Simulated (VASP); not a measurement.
# In2Se3 (R3m) in VASP: single point with PBE

Aim: the single point of In2Se3 with PBE.

Everything below comes from runs of VASP 6.6.1. Logs are shortened: lines on timing, memory, paths and dates and some standing lists are left out, and cuts for length are marked.

## (1) The undisturbed crystal

The structure is trigonal, space group R3m (No. 160). The conventional cell has a = 4.050 Å, b = 4.050 Å, c = 28.770 Å, α = 90.00°, β = 90.00°, γ = 120.00°. In (site symmetry 3m) has 3 Se at 2.75 Å as nearest neighbours. In (site symmetry 3m) is surrounded by 4 Se at 2.77 to 2.88 Å. Se (site symmetry 3m) is surrounded by 3 In at 2.77 Å. Se (site symmetry 3m) has 3 Se at 2.61 Å and 3 In at 2.75 Å as nearest neighbours. Around Se (site symmetry 3m) lie 3 Se at 2.61 Å and 1 In at 2.88 Å.

## (2) Single point, PBE (atoms moved at random, drawn with an rms of 0.05 Å)

INCAR

```
ALGO = Normal
EDIFF = 1E-7
ENCUT = 520
GGA = PE
ISIF = 2
ISMEAR = -1
LASPH = T
LCHARG = T
LELF = T
LREAL = F
LVHAR = T
LWAVE = F
NBANDS = 30
NELM = 80
PREC = Accurate
SIGMA = 0.05
```

KPOINTS

```
k-points
0
Gamma
  8 8 8
```

POSCAR

```
In2Se3
1.0
    2.0250000000      1.1691342951      9.5900000000
   -2.0250000000      1.1691342951      9.5900000000
    0.0000000000     -2.3382685902      9.5900000000
In Se
2 3
Direct
    0.2466960000      0.2378500000      0.2389270000
    0.7250380000      0.7047970000      0.7218340000
   -0.0052640000     -0.0046410000      0.0019560000
    0.5251000000      0.5294990000      0.5228150000
    0.8261500000      0.8241220000      0.8065450000
```

Potentials or basis: VASP PAW PBE potentials, release 64 (In_d, Se).

Started as:

```console
> cat potpaw_PBE.64/In_d/POTCAR potpaw_PBE.64/Se/POTCAR > POTCAR
> mpirun -np 1 vasp_std > vasp.out
```

OUTCAR:

```text
EDIFF = 1E-7
   ENCUT = 520
   GGA = PE
   ISIF = 2
   ISMEAR = -1
   LASPH = T
   LREAL = F
   NELM = 80
   PREC = Accurate

 ion  position               nearest neighbor table
   1  0.247  0.238  0.239-   4 2.70   4 2.73   4 2.74
   2  0.725  0.705  0.722-   3 2.76   3 2.80   3 2.83   5 2.93
   3  0.995  0.995  0.002-   2 2.76   2 2.80   2 2.83
   4  0.525  0.529  0.523-   5 2.58   5 2.60   5 2.64   1 2.70   1 2.73   1 2.74
   5  0.826  0.824  0.807-   4 2.58   4 2.60   4 2.64   2 2.93

  LATTYP: Found a trigonal (rhomboedric) cell.
 ALAT       =     9.8709472696
 COS(alpha) =     0.9158290194

  Lattice vectors:

 A1 = (   2.0250000000,   1.1691342951,   9.5900000000)
 A2 = (  -2.0250000000,   1.1691342951,   9.5900000000)
 A3 = (   0.0000000000,  -2.3382685902,   9.5900000000)

Analysis of symmetry for initial positions (statically):
=====================================================================
 Subroutine PRICEL returns:
 Original cell was already a primitive cell.

 Routine SETGRP: Setting up the symmetry group for a
 trigonal (rhombohedral) supercell.

 Subroutine GETGRP returns: Found  1 space group operations
 (whereof  1 operations were pure point group operations)
 out of a pool of 12 trial point group operations.

The static configuration has the point symmetry C_1 .

Analysis of symmetry for dynamics (positions and initial velocities):
=====================================================================
 Subroutine PRICEL returns:
 Original cell was already a primitive cell.

 Routine SETGRP: Setting up the symmetry group for a
 trigonal (rhombohedral) supercell.

 Subroutine GETGRP returns: Found  1 space group operations
 (whereof  1 operations were pure point group operations)
 out of a pool of 12 trial point group operations.

The dynamic configuration has the point symmetry C_1 .

 Subroutine INISYM returns: Found  1 space group operations
 (whereof  1 operations are pure point group operations),
 and found     1 'primitive' translations

----------------------------------------------------------------------------------------

                                     Primitive cell

  volume of cell :     136.2258

  direct lattice vectors                    reciprocal lattice vectors
     2.025000000  1.169134295  9.590000000     0.246913580  0.142555622  0.034758429
    -2.025000000  1.169134295  9.590000000    -0.246913580  0.142555622  0.034758429
     0.000000000 -2.338268590  9.590000000     0.000000000 -0.285111244  0.034758429

  length of vectors
     9.870947270  9.870947270  9.870947270     0.287222161  0.287222161  0.287222161

  position of ions in fractional coordinates (direct lattice)
     0.246696000  0.237850000  0.238927000
     0.725038000  0.704797000  0.721834000
     0.994736000  0.995359000  0.001956000
     0.525100000  0.529499000  0.522815000
     0.826150000  0.824122000  0.806545000

  ion indices of the primitive-cell ions
   primitive index   ion index
                 1           1
                 2           2
                 3           3
                 4           4
                 5           5

----------------------------------------------------------------------------------------

 KPOINTS: k-points

Automatic generation of k-mesh.
 Grid dimensions read from file:
 generate k-points for:    8    8    8

 Generating k-lattice:

  Cartesian coordinates                     Fractional coordinates (reciprocal lattice)
     0.030864198  0.017819453  0.004344804     0.125000000  0.000000000 -0.000000000
    -0.030864198  0.017819453  0.004344804     0.000000000  0.125000000 -0.000000000
     0.000000000 -0.035638906  0.004344804    -0.000000000 -0.000000000  0.125000000

  Length of vectors
     0.035902770  0.035902770  0.035902770

  Shift w.r.t. Gamma in fractional coordinates (k-lattice)
     0.000000000  0.000000000  0.000000000

 Subroutine IBZKPT returns following result:
 ===========================================

 Found    260 irreducible k-points:

 Following reciprocal coordinates:
            Coordinates               Weight
  0.000000  0.000000  0.000000      1.000000
  0.125000  0.000000  0.000000      2.000000
  0.000000  0.125000  0.000000      2.000000
  0.000000  0.000000  0.125000      2.000000
  0.250000  0.000000  0.000000      2.000000
  0.000000  0.250000  0.000000      2.000000
[... 16 lines left out ...]
  0.375000  0.125000  0.000000      2.000000
 -0.375000 -0.000000 -0.125000      2.000000
 [... further k-points ...]
   k-points           NKPTS =    260   k-points in BZ     NKDIM =    260   number of bands    NBANDS=     30
   number of dos      NEDOS =    301   number of ions     NIONS =      5
   total plane-waves  NPLWV = 512000
   dimension x,y,z NGX =    80 NGY =   80 NGZ =   80
   dimension x,y,z NGXF=   160 NGYF=  160 NGZF=  160
   ions per type =               2   3
   NGX,Y,Z   is equivalent  to a cutoff of  13.47, 13.47, 13.47 a.u.
   NGXF,Y,Z  is equivalent  to a cutoff of  26.95, 26.95, 26.95 a.u.
 SYSTEM =  unknown system
   PREC   = accura    normal or accurate (medium, high low for compatibility)
   ISTART =      0    job   : 0-new  1-cont  2-samecut
   ICHARG =      2    charge: 1-file 2-atom 10-const
   ISPIN  =      1    spin polarized calculation?
   LNONCOLLINEAR =      F non collinear calculations
   LSORBIT =      F    spin-orbit coupling
   LASPH  =      T    aspherical Exc in radial PAW
   ENCUT  =  520.0 eV  38.22 Ry    6.18 a.u.  18.35 18.35 18.35*2*pi/ulx,y,z
   NELM   =     80;   NELMIN=  2; NELMDL= -5     # of ELM steps
   EDIFF  = 0.1E-06   stopping-criterion for ELM
   LREAL  =      F    real-space projection
   EDIFFG = 0.1E-05   stopping-criterion for IOM
   NSW    =      0    number of steps for IOM
   IBRION =     -1    ionic relax: 0-MD 1-quasi-New 2-CG
   NFREE  =      0    steps in history (QN), initial steepest desc. (CG)
   ISIF   =      2    stress and relaxation
   ISYM   =      2    0-nonsym 1-usesym 2-fastsym
   POTIM  = 0.5000    time-step for ionic-motion
   TEBEG  =    0.0;   TEEND  =   0.0 temperature during run
   PSTRESS=    0.0 pullay stress
   NELECT =      44.0000    total number of electrons
   NUPDOWN=      -1.0000    fix difference up-down
   EMIN   =  10.00;   EMAX   =-10.00  energy-range for DOS
   EFERMI =   0.00;   METHOD = LEGACY
   ISMEAR =    -1;   SIGMA  =   0.05  broadening in eV -4-tet -1-fermi 0-gaus
   EFERMI_NEDOS =   21; number of points for ismear=-14 and -15
   IALGO  =     38    algorithm
   IMIX   =      4    mixing-type and parameters
     AMIX     =   0.40;   BMIX     =  1.00
     AMIX_MAG =   1.60;   BMIX_MAG =  1.00
  volume/ion in A,a.u.               =      27.25       183.86
  Fermi-wavevector in a.u.,A,eV,Ry     =   1.123240  2.122616 17.166042  1.261668
  Thomas-Fermi vector in A             =   2.259905
   LORBIT       =      0    0 simple, 1 ext, 2 COOP (PROOUT), +10 PAW based schemes
   GGA     = PE    functional components
   LHFCALC =     F    Hartree Fock is set to
   AEXX    =    0.0000 exact exchange contribution
   IVDW    =     0    specifies the selected vdW correction
   LEPSILON=     F    determine dielectric tensor
   LRPA    =     F    only Hartree local field effects (RPA)
 non-spin polarized calculation
  energy-cutoff  :      520.00
  volume of cell :      136.23
 maximum number of plane-waves:      3696
 NGX is ok and might be reduce to    80
   NGX = 37   NGY = 37   NGZ = 37

 number of electron      44.0000001 magnetization

 Free energy of the ion-electron system (eV)
  ---------------------------------------------------
  ext. energy  EPLUGINS =         0.00000000
  ---------------------------------------------------
  free energy    TOTEN  =       -15.24022639 eV

  energy without entropy =      -15.21515844  energy(sigma->0) =      -15.22769241

 E-fermi :   4.7835     XC(G=0):  -9.2554

 val. band max:        4.7822035606   @ k =  -0.2500   0.3750   0.0000
 cond. band min:       4.7874904394   @ k =   0.5000   0.5000   0.2500
 fundamental gap:      0.0052868788
 Fermi energy:         4.7834998014

 k-point     1 :       0.0000    0.0000    0.0000
  band No.  band energies     occupation
      1     -11.2427      2.00000
      2      -9.9642      2.00000
      3      -9.9622      2.00000
      4      -9.9248      2.00000
      5      -9.8859      2.00000
      6      -9.8818      2.00000
[... 22 lines left out ...]
     29       9.6163      0.00000
     30       9.7123      0.00000

 k-point     2 :       0.1250    0.0000    0.0000
  band No.  band energies     occupation
      1     -11.1328      2.00000
      2      -9.9951      2.00000
      3      -9.9550      2.00000
      4      -9.9320      2.00000
      5      -9.8947      2.00000
      6      -9.8815      2.00000
[... 22 lines left out ...]
     29       9.6155      0.00000
     30       9.6845      0.00000

 k-point     3 :       0.0000    0.1250    0.0000
  band No.  band energies     occupation
      1     -11.1354      2.00000
      2      -9.9974      2.00000
      3      -9.9535      2.00000
      4      -9.9329      2.00000
      5      -9.8968      2.00000
      6      -9.8801      2.00000
[... 22 lines left out ...]
     29       9.5844      0.00000
     30       9.7172      0.00000

 k-point     4 :       0.0000    0.0000    0.1250
  band No.  band energies     occupation
      1     -11.1382      2.00000
      2      -9.9959      2.00000
      3      -9.9547      2.00000
      4      -9.9313      2.00000
      5      -9.8948      2.00000
      6      -9.8829      2.00000
[... 616 lines left out ...]
     29       9.4416      0.00000
     30      10.0686      0.00000

 k-point    23 :       0.3750    0.1250    0.0000
  band No.  band energies     occupation
      1     -10.6612      2.00000
      2     -10.1033      2.00000
      3      -9.9371      2.00000
      4      -9.9287      2.00000
      5      -9.9106      2.00000
      6      -9.8872      2.00000
[... 22 lines left out ...]
     29       9.5220      0.00000
     30      10.0845      0.00000

 k-point    24 :      -0.3750   -0.0000   -0.1250
  band No.  band energies     occupation
      1     -10.6538      2.00000
      2     -10.1057      2.00000
      3      -9.9399      2.00000
      4      -9.9242      2.00000
      5      -9.9113      2.00000
      6      -9.8848      2.00000
[... 22 lines left out ...]
     29       9.5150      0.00000
     30      10.1147      0.00000

 [... further k-points ...]

------------------------ aborting loop because EDIFF is reached ----------------------------------------

  FORCE on cell =-STRESS in cart. coord.  units (eV):
  Direction    XX          YY          ZZ          XY          YZ          ZX
  --------------------------------------------------------------------------------------
  -------------------------------------------------------------------------------------
  Total        7.2159172      7.0746582      0.0723654     -0.2139258     -0.0643441     -0.3683148
  in kB       84.8677789     83.2064048      0.8511030     -2.5160220     -0.7567635     -4.3318212
  external PRESSURE =      56.3084289 kB  Pullay stress =       0.0000000 kB

 VOLUME and BASIS-vectors are now :
 -----------------------------------------------------------------------------
  energy-cutoff  :      520.00
  volume of cell :      136.23
      direct lattice vectors                 reciprocal lattice vectors
     2.025000000  1.169134295  9.590000000     0.246913580  0.142555622  0.034758429
    -2.025000000  1.169134295  9.590000000    -0.246913580  0.142555622  0.034758429
     0.000000000 -2.338268590  9.590000000     0.000000000 -0.285111244  0.034758429

 POSITION                                       TOTAL-FORCE (eV/Angst)
 -----------------------------------------------------------------------------------
      0.01791      0.00782      6.93811        -0.101742      0.043800      1.187390
      0.04099     -0.01617     20.63451        -0.105086      0.016046      0.021855
     -0.00126      2.32211     19.10377         0.090949     -0.022996      0.129770
     -0.00891      0.01049     15.12740         0.067489     -0.110168      0.930123
      0.00411      0.04347     23.56088         0.048390      0.073318     -2.269138
 -----------------------------------------------------------------------------------
    total drift:                                0.000008     -0.000025      0.000189

  FREE ENERGIE OF THE ION-ELECTRON SYSTEM (eV)
  ---------------------------------------------------
  free  energy   TOTEN  =       -15.2402263865 eV

  energy  without entropy=      -15.2151584368  energy(sigma->0) =      -15.22769241
```

Run time: 76 min. Hardware: 1 thread of Intel Xeon Platinum 8488C (Sapphire Rapids), shared host; peak memory 1.5 GiB.

Results:

```yaml
Free_energy: -15.2402 eV
Pressure: 5.6 GPa
Largest_force: 2.271 eV/Å
Band_gap_on_the_k_mesh: none (metal or under the smearing width)
```

Forces on the atoms (eV/Å):
```
In  -0.102  0.044  1.187
In  -0.105  0.016  0.022
Se   0.091 -0.023  0.130
Se   0.067 -0.110  0.930
Se   0.048  0.073 -2.269
```

Levels at points of the mesh, in eV from the Fermi level:
```
           k point  band 20  band 21  band 22  band 23  band 24  band 25
(0.00, 0.00, 0.00)    -1.42    -0.86    -0.75    -0.66     1.22     2.13
(0.50, 0.00, 0.00)    -2.35    -1.02     0.26     0.43     0.60     1.36
(0.00, 0.50, 0.00)    -2.31    -1.05     0.28     0.39     0.57     1.43
(0.00, 0.00, 0.50)    -2.33    -1.07     0.27     0.31     0.61     1.42
(0.50, 0.50, 0.00)    -2.30    -1.31    -1.02     0.18     1.41     2.41
(0.50, 0.00, 0.50)    -2.28    -1.34    -1.02     0.18     1.49     2.46
(0.00, 0.50, 0.50)    -2.31    -1.33    -0.94     0.16     1.41     2.49
(0.50, 0.50, 0.50)    -1.43    -1.06    -0.83    -0.64     0.82     2.93
```
